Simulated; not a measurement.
## Bands of BiSe

```xyz
2
Lattice="0.0000 2.9950 2.9950 2.9950 0.0000 2.9950 2.9950 2.9950 0.0000" Properties=species:S:1:pos:R:3 pbc="T T T"
Bi    0.0000    0.0000    0.0000
Se    2.9950    2.9950    2.9950
```

Atom numbers follow the list: Bi1, Se2.

The cell comes from COD entry 9008603, which wasn't checked; take it as a given geometry.

No spin–orbit coupling, which matters for the heavy atoms here.

Method: DFT, PBE, all-electron LAPW, scalar-relativistic.

The runs use a Γ-centred 8×8×8 k mesh, Fermi–Dirac smearing of 0.01 eV, basis error target 1 meV/atom, no spin polarisation.

Points in fractions of the reciprocal vectors of this cell: Γ (0, 0, 0), X (0.5, 0, 0.5), U (0.625, 0.25, 0.625), K (0.375, 0.375, 0.75), L (0.5, 0.5, 0.5), W (0.5, 0.25, 0.75). The path joins them by straight lines in the order Γ–X–U–K–Γ–L–W–X; legs that retrace an earlier one aren't tabulated. Energies are in eV from the Fermi level.

**Question.** Metal or insulator at this level of theory?

**Answer.** No gap opens: metallic or semimetallic.

**Question.** Tabulate bands 28 to 33, counted from the lowest band of the run, along the path.

**Answer.** 
```tsv
k (1/Å)	point	band 28	band 29	band 30	band 31	band 32	band 33
0.00	Γ	-3.17	-3.17	-3.17	2.79	2.79	2.79
0.15		-3.26	-3.26	-2.85	1.87	2.78	2.78
0.30		-3.51	-3.51	-2.17	0.36	2.81	2.81
0.45		-3.85	-3.85	-2.52	0.22	2.99	2.99
0.60		-4.19	-4.19	-3.94	1.53	3.01	3.28
0.75		-5.28	-4.48	-4.48	2.64	3.05	3.63
0.90		-6.25	-4.67	-4.67	2.42	3.92	3.92
1.05	X	-6.62	-4.73	-4.73	2.35	4.03	4.03
1.10		-6.61	-4.72	-4.71	2.37	3.98	3.99
1.15		-6.59	-4.68	-4.66	2.44	3.84	3.90
1.21		-6.54	-4.63	-4.58	2.53	3.61	3.77
1.26		-6.48	-4.55	-4.47	2.57	3.33	3.70
1.31		-6.40	-4.45	-4.34	2.49	3.01	3.78
1.37		-6.31	-4.32	-4.18	2.28	2.67	4.02
1.42	U	-6.19	-4.18	-4.01	2.00	2.31	4.29
1.51		-6.09	-4.54	-3.43	1.35	2.56	4.16
1.60		-5.91	-4.95	-2.75	0.55	2.92	3.94
1.70		-5.66	-5.33	-2.19	-0.08	3.25	3.66
1.79		-5.66	-5.33	-2.19	-0.08	3.25	3.66
1.88		-5.91	-4.95	-2.75	0.55	2.92	3.94
1.97		-6.09	-4.54	-3.43	1.35	2.56	4.16
2.06	K	-6.19	-4.18	-4.01	2.00	2.31	4.29
2.22		-5.77	-3.65	-3.38	1.02	1.27	3.80
2.38		-5.25	-3.03	-2.63	0.08	0.40	3.33
2.54		-4.66	-2.56	-1.90	-0.59	0.00	2.95
2.70		-4.08	-2.57	-1.99	-0.17	0.38	2.74
2.86		-3.59	-2.84	-2.54	0.96	1.30	2.71
3.02		-3.28	-3.08	-2.99	2.16	2.30	2.76
3.17	Γ	-3.17	-3.17	-3.17	2.79	2.79	2.79
3.30		-3.15	-3.15	-3.09	2.44	2.55	2.55
3.43		-3.11	-3.11	-2.90	1.69	1.99	1.99
3.56		-3.03	-3.03	-2.65	0.88	1.33	1.33
3.69		-2.92	-2.92	-2.38	0.14	0.69	0.69
3.82		-2.79	-2.79	-2.11	-0.49	0.16	0.16
3.95		-2.67	-2.67	-1.82	-1.01	-0.21	-0.21
4.08	L	-2.63	-2.63	-1.57	-1.34	-0.34	-0.34
4.19		-3.05	-2.79	-1.93	-1.02	-0.14	0.23
4.30		-3.77	-3.38	-2.15	-0.71	0.54	1.19
4.40		-4.45	-4.13	-2.17	-0.53	1.47	2.14
4.51		-5.02	-4.81	-2.14	-0.37	2.41	2.95
4.61		-5.46	-5.35	-2.10	-0.22	3.19	3.49
4.72		-5.73	-5.70	-2.07	-0.11	3.67	3.75
4.82	W	-5.82	-5.82	-2.06	-0.07	3.81	3.81
4.90		-6.02	-5.61	-2.34	0.25	3.55	4.05
4.97		-6.19	-5.40	-2.89	0.94	3.28	4.28
5.05		-6.34	-5.20	-3.46	1.74	3.01	4.49
5.12		-6.46	-5.01	-3.97	2.55	2.75	4.39
5.20		-6.55	-4.86	-4.38	2.54	3.28	4.19
5.27		-6.60	-4.76	-4.64	2.40	3.82	4.07
5.35	X	-6.62	-4.73	-4.73	2.35	4.03	4.03
```

The run behind this (2 atoms in its input) took 32 s of wall time on one thread of Arm Neoverse V1, with a peak memory of 0.31 GiB. Command: `dft run input.yaml --threads 1 --pin off --max-ram 2048MiB --backend cpu --events-out ev --progress --plain --runs-dir out`. The host was shared, and the program was a development build.
